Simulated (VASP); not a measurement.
The system is K2S.

```
CELL_PARAMETERS angstrom
0.00000 3.70694 3.70694
3.70694 0.00000 3.70694
3.70694 3.70694 0.00000
ATOMIC_POSITIONS crystal
K 0.25000 0.25000 0.25000
K 0.75000 0.75000 0.75000
S 0.00000 0.00000 0.00000
```

The cell is a database's computed one.

Base run:

- Program: VASP 6.6.1
- Functional: PBE0
- Potentials or basis: VASP PAW PBE potentials, release 64 (K_sv, S)
- Cutoff: 520 eV
- k mesh: 4 × 4 × 4
- Occupations: gaussian, width 0.02 eV
- Spin: no spin polarisation

Its results: band gap on the k mesh 4.00 eV, indirect (least direct gap 4.18 eV); pressure 0.1 GPa.

Problem. The run is repeated on the same cell with these changes: functional from PBE0 to HSE03. What comes out?

Solution. Band gap on the k mesh 3.09 eV, indirect (least direct gap 3.28 eV); pressure 0.1 GPa.

Caveats: the PAW data sets were made with another functional, which shifts forces and pressure a little.

Wall time of the runs with 3 atoms in the input: PBE0 band structure, 14 min; HSE03 band structure, 15 min. They ran on 4 MPI ranks of Intel Xeon Platinum 8488C (Sapphire Rapids). This isn't a like-for-like benchmark. The hosts were shared with other jobs.
